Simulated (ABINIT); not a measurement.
# CaCl2 (P4_2/mnm) in ABINIT: equation of state

How stiff is CaCl2 in PBE, and what volume does it want? The cell is scaled to several volumes.

Everything below comes from runs of ABINIT 10.8.3 (patched build). Logs are shortened: lines on timing, memory, paths and dates and some standing lists are left out, and cuts for length are marked. The log counts tension as positive stress, the text compression.

### Step 1. Starting point

It takes space group P4_2/mnm (No. 136, tetragonal). The conventional cell has a = 6.405 Å, b = 6.405 Å, c = 4.184 Å, α = 90.00°, β = 90.00°, γ = 90.00°. Ca (site symmetry mmm) has 6 Cl at 2.75 Å as nearest neighbours. Cl (site symmetry m2m) is surrounded by 3 Ca at 2.75 Å.

The cell comes from a database or a generator and needn't be the stable form of this composition.

### Step 2. Equation of state, PBE

run.abi

```
# Datasets: one volume each
ndtset 7
getwfk -1
scalecart1 3*0.9795861087
scalecart2 3*0.9864848297
scalecart3 3*0.9932883884
scalecart4 3*1.0000000000
scalecart5 3*1.0066227096
scalecart6 3*1.0131594038
scalecart7 3*1.0196128224

# Pseudopotentials
pp_dirpath "./"
pseudos "Ca.GGA_PBE-JTH.xml, Cl.GGA_PBE-JTH.xml"

# Structure
acell 12.1041464334 12.1041464334 7.9072291168
rprim
     1.0000000000     0.0000000000     0.0000000000
     0.0000000000     1.0000000000     0.0000000000
     0.0000000000     0.0000000000     1.0000000000
ntypat 2
znucl 20 17
natom 6
typat 1 1 2 2 2 2
xred
     0.0000000000     0.0000000000     0.0000000000
     0.5000000000     0.5000000000     0.5000000000
     0.1967961300     0.8032038700     0.5000000000
     0.3032038700     0.3032038700     0.0000000000
     0.8032038700     0.1967961300     0.5000000000
     0.6967961300     0.6967961300     0.0000000000

# Plane-wave basis
ecut 25.0
pawecutdg 47.0
pawxcdev 0

# k points
kptopt 1
ngkpt 4 4 7
nshiftk 1
shiftk 0.0 0.0 0.0

# Exchange and correlation
ixc 11

# Bands and occupations
nband 29
occopt 3
tsmear 0.05 eV

# SCF cycle
nstep 100
tolvrs 1.0e-9

# Output
iomode 3
prtwf 1
prtden 0
prteig 0
prtebands 0
enunit 1
```

Potentials or basis: JTH PAW PBE v2.0.

On the command line:

```sh
> abinit run.abi > log 2>&1
```

run.abo:

```text
.Version 10.8.3 of ABINIT
 DATASET    1 : space group P4_2/m n m (#136); Bravais tP (primitive tetrag.)
================================================================================
 Values of the parameters that define the memory need for DATASET  1.
     intxc =       0    ionmov =       0      iscf =      17    lmnmax =      18
     lnmax =       6     mgfft =      54  mpssoang =       3    mqgrid =    3660
     natom =       6  nloc_mem =       2    nspden =       1   nspinor =       1
    nsppol =       1      nsym =      16    n1xccc =       1    ntypat =       2
    occopt =       3   xclevel =       2
       mpw =        6526          nfft =      104976          nkpt =          24
 PAW method is used; the additional fine FFT grid is defined by:
   mgfftf=        75    nfftf =    270000
================================================================================
================================================================================
[... 71 lines left out ...]
 DATASET    7 : space group P4_2/m n m (#136); Bravais tP (primitive tetrag.)
================================================================================
 Values of the parameters that define the memory need for DATASET  7.
     intxc =       0    ionmov =       0      iscf =      17    lmnmax =      18
     lnmax =       6     mgfft =      60  mpssoang =       3    mqgrid =    3809
     natom =       6  nloc_mem =       2    nspden =       1   nspinor =       1
    nsppol =       1      nsym =      16    n1xccc =       1    ntypat =       2
    occopt =       3   xclevel =       2
       mpw =        7372          nfft =      144000          nkpt =          24
 PAW method is used; the additional fine FFT grid is defined by:
   mgfftf=        80    nfftf =    320000
================================================================================
================================================================================

--------------------------------------------------------------------------------
------------- Echo of variables that govern the present computation ------------
--------------------------------------------------------------------------------
 -outvars: echo values of preprocessed input variables --------
            acell      1.2104146433E+01  1.2104146433E+01  7.9072291168E+00 Bohr
              amu      4.00780000E+01  3.54527000E+01
             ecut      2.50000000E+01 Hartree
           enunit           1
           getwfk          -1
              ixc          11
           jdtset        1    2    3    4    5    6    7
         kptrlatt        4    0    0      0    4    0      0    0    7
          kptrlen1     4.74282148E+01
          kptrlen2     4.77622273E+01
          kptrlen3     4.80916324E+01
          kptrlen4     4.84165857E+01
          kptrlen5     4.87372347E+01
          kptrlen6     4.90537191E+01
          kptrlen7     4.93661716E+01
            natom           6
            nband          29
           ndtset           7
            ngfft1         54      54      36
            ngfft2         54      54      36
            ngfft3         60      60      36
            ngfft4         60      60      36
            ngfft5         60      60      36
            ngfft6         60      60      40
            ngfft7         60      60      40
          ngfftdg1         75      75      48
          ngfftdg2         75      75      50
          ngfftdg3         80      80      50
          ngfftdg4         80      80      50
          ngfftdg5         80      80      50
          ngfftdg6         80      80      50
          ngfftdg7         80      80      50
             nkpt          24
            nstep         100
             nsym          16
           ntypat           2
           occopt           3
        pawecutdg      4.70000000E+01 Hartree
         pawxcdev           0
           prtden           0
        prtebands           0
           prteig           0
            rprim1     9.7958610870E-01  0.0000000000E+00  0.0000000000E+00
                       0.0000000000E+00  9.7958610870E-01  0.0000000000E+00
                       0.0000000000E+00  0.0000000000E+00  9.7958610870E-01
            rprim2     9.8648482970E-01  0.0000000000E+00  0.0000000000E+00
                       0.0000000000E+00  9.8648482970E-01  0.0000000000E+00
                       0.0000000000E+00  0.0000000000E+00  9.8648482970E-01
            rprim3     9.9328838840E-01  0.0000000000E+00  0.0000000000E+00
                       0.0000000000E+00  9.9328838840E-01  0.0000000000E+00
                       0.0000000000E+00  0.0000000000E+00  9.9328838840E-01
            rprim4     1.0000000000E+00  0.0000000000E+00  0.0000000000E+00
                       0.0000000000E+00  1.0000000000E+00  0.0000000000E+00
                       0.0000000000E+00  0.0000000000E+00  1.0000000000E+00
            rprim5     1.0066227096E+00  0.0000000000E+00  0.0000000000E+00
                       0.0000000000E+00  1.0066227096E+00  0.0000000000E+00
                       0.0000000000E+00  0.0000000000E+00  1.0066227096E+00
            rprim6     1.0131594038E+00  0.0000000000E+00  0.0000000000E+00
                       0.0000000000E+00  1.0131594038E+00  0.0000000000E+00
                       0.0000000000E+00  0.0000000000E+00  1.0131594038E+00
            rprim7     1.0196128224E+00  0.0000000000E+00  0.0000000000E+00
                       0.0000000000E+00  1.0196128224E+00  0.0000000000E+00
                       0.0000000000E+00  0.0000000000E+00  1.0196128224E+00
          spgroup         136
           tolvrs      1.00000000E-09
           tsmear      1.83746611E-03 Hartree
            typat      1  1  2  2  2  2
           useylm           1
           xangst1     0.0000000000E+00  0.0000000000E+00  0.0000000000E+00
                       3.1372413021E+00  3.1372413021E+00  2.0494535412E+00
                       1.2347938943E+00  5.0396887100E+00  2.0494535412E+00
                       1.9024474079E+00  1.9024474079E+00  0.0000000000E+00
                       5.0396887100E+00  1.2347938943E+00  2.0494535412E+00
                       4.3720351964E+00  4.3720351964E+00  0.0000000000E+00
           xangst2     0.0000000000E+00  0.0000000000E+00  0.0000000000E+00
                       3.1593352786E+00  3.1593352786E+00  2.0638867881E+00
                       1.2434899124E+00  5.0751806448E+00  2.0638867881E+00
                       1.9158453662E+00  1.9158453662E+00  0.0000000000E+00
                       5.0751806448E+00  1.2434899124E+00  2.0638867881E+00
                       4.4028251910E+00  4.4028251910E+00  0.0000000000E+00
           xangst3     0.0000000000E+00  0.0000000000E+00  0.0000000000E+00
                       3.1811244865E+00  3.1811244865E+00  2.0781209400E+00
                       1.2520659760E+00  5.1101829970E+00  2.0781209400E+00
                       1.9290585105E+00  1.9290585105E+00  0.0000000000E+00
                       5.1101829970E+00  1.2520659760E+00  2.0781209400E+00
[... 52 lines left out ...]
                       3.6943295451E+00  3.6943295451E+00  0.0000000000E+00
                       9.7864838852E+00  2.3978247950E+00  3.9797981995E+00
                       8.4899791351E+00  8.4899791351E+00  0.0000000000E+00
            xcart6     0.0000000000E+00  0.0000000000E+00  0.0000000000E+00
                       6.1317148920E+00  6.1317148920E+00  4.0056417688E+00
                       2.4133955220E+00  9.8500342620E+00  4.0056417688E+00
                       3.7183193700E+00  3.7183193700E+00  0.0000000000E+00
                       9.8500342620E+00  2.4133955220E+00  4.0056417688E+00
                       8.5451104140E+00  8.5451104140E+00  0.0000000000E+00
            xcart7     0.0000000000E+00  0.0000000000E+00  0.0000000000E+00
                       6.1707714539E+00  6.1707714539E+00  4.0311560986E+00
                       2.4287678825E+00  9.9127750252E+00  4.0311560986E+00
                       3.7420035714E+00  3.7420035714E+00  0.0000000000E+00
                       9.9127750252E+00  2.4287678825E+00  4.0311560986E+00
                       8.5995393363E+00  8.5995393363E+00  0.0000000000E+00
             xred      0.0000000000E+00  0.0000000000E+00  0.0000000000E+00
                       5.0000000000E-01  5.0000000000E-01  5.0000000000E-01
                       1.9679613000E-01  8.0320387000E-01  5.0000000000E-01
                       3.0320387000E-01  3.0320387000E-01  0.0000000000E+00
                       8.0320387000E-01  1.9679613000E-01  5.0000000000E-01
                       6.9679613000E-01  6.9679613000E-01  0.0000000000E+00
            znucl       20.00000   17.00000

================================================================================

 chkinp: Checking input parameters for consistency, jdtset=   1.

 chkinp: Checking input parameters for consistency, jdtset=   2.
[... 52 lines left out ...]
- pspini: atom type   2  psp file is ./Cl.GGA_PBE-JTH.xml
 Pseudopotential format is: paw10
 basis_size (lnmax)=  4 (lmn_size=  8), orbitals=   0   0   1   1
 Spheres core radius: rc_sph= 1.80364889
 Shapefunction is SIN type: shapef(r)=[sin(pi*r/rshp)/(pi*r/rshp)]**2
 Radius for shape functions =  1.25423680
 Compensation charge density is not taken into account in XC energy/potential

   2.46081199E+03                                ecore*ucvol(ha*bohr**3)
--------------------------------------------------------------------------------

[... 1573 lines left out ...]
-Cartesian components of stress tensor (GPa)         [Pressure= -1.2441E+00 GPa]
- sigma(1 1)=  1.12553219E+00  sigma(3 2)=  0.00000000E+00
- sigma(2 2)=  1.12553219E+00  sigma(3 1)=  0.00000000E+00
- sigma(3 3)=  1.48118794E+00  sigma(2 1)=  0.00000000E+00

== END DATASET(S) ==============================================================
================================================================================

 -outvars: echo values of variables after computation  --------
            acell      1.2104146433E+01  1.2104146433E+01  7.9072291168E+00 Bohr
           etotal1    -1.3511306074E+02
           etotal2    -1.3511507571E+02
           etotal3    -1.3511646341E+02
           etotal4    -1.3511724476E+02
           etotal5    -1.3511746385E+02
           etotal6    -1.3511717377E+02
           etotal7    -1.3511643923E+02
            fcart1    -1.8070036208E-20 -0.0000000000E+00 -0.0000000000E+00
                      -1.8070036208E-20 -0.0000000000E+00 -0.0000000000E+00
                       9.0395945165E-04 -9.0395945165E-04 -1.3035973305E-29
                      -9.0395945165E-04 -9.0395945165E-04  1.3035973305E-29
                      -9.0395945165E-04  9.0395945165E-04  1.3035973305E-29
                       9.0395945165E-04  9.0395945165E-04 -1.3035973305E-29
            fcart2    -0.0000000000E+00 -0.0000000000E+00  8.0905060441E-31
                      -0.0000000000E+00 -0.0000000000E+00  8.0905060441E-31
                       5.2659146697E-04 -5.2659146697E-04  1.6181012088E-30
                      -5.2659146697E-04 -5.2659146697E-04  0.0000000000E+00
[... 94 lines left out ...]
                       1.9549550035E+00  1.9549550035E+00  0.0000000000E+00
                       5.1787842434E+00  1.2688742364E+00  2.1060185097E+00
                       4.4927034763E+00  4.4927034763E+00  0.0000000000E+00
           xangst6     0.0000000000E+00  0.0000000000E+00  0.0000000000E+00
                       3.2447637824E+00  3.2447637824E+00  2.1196943377E+00
                       1.2771139103E+00  5.2124136545E+00  2.1196943377E+00
                       1.9676498721E+00  1.9676498721E+00  0.0000000000E+00
                       5.2124136545E+00  1.2771139103E+00  2.1196943377E+00
                       4.5218776927E+00  4.5218776927E+00  0.0000000000E+00
           xangst7     0.0000000000E+00  0.0000000000E+00  0.0000000000E+00
                       3.2654316249E+00  3.2654316249E+00  2.1331959395E+00
                       1.2852486131E+00  5.2456146366E+00  2.1331959395E+00
                       1.9801830118E+00  1.9801830118E+00  0.0000000000E+00
                       5.2456146366E+00  1.2852486131E+00  2.1331959395E+00
                       4.5506802380E+00  4.5506802380E+00  0.0000000000E+00
             xred      0.0000000000E+00  0.0000000000E+00  0.0000000000E+00
                       5.0000000000E-01  5.0000000000E-01  5.0000000000E-01
                       1.9679613000E-01  8.0320387000E-01  5.0000000000E-01
                       3.0320387000E-01  3.0320387000E-01  0.0000000000E+00
                       8.0320387000E-01  1.9679613000E-01  5.0000000000E-01
                       6.9679613000E-01  6.9679613000E-01  0.0000000000E+00
 Calculation completed.
```

Wall time 25 min (1 thread of Intel Xeon Platinum 8488C (Sapphire Rapids), shared host); peak memory 0.34 GiB.

What came out:

```yaml
Equilibrium_volume: 29.15 Å³/atom
Bulk_modulus_at_fixed_shape_and_positions: 33 GPa
Pressure_derivative_of_the_bulk_modulus: "3.2 (rough: it moves with the points fitted)"
```

Energy against volume, from the lowest point:
| volume (Å³/atom) | energy (meV/atom) |
| --- | --- |
| 26.895 | 19.97 |
| 27.467 | 10.83 |
| 28.040 | 4.54 |
| 28.612 | 0.99 |
| 29.184 | 0.00 |
| 29.756 | 1.32 |
| 30.328 | 4.65 |

Caveat: pressures at fixed basis lie under the slope of the energies; the cell was scaled at fixed shape and fractional positions, which overstates the stiffness of a crystal with free parameters, most of all of layers and chains.
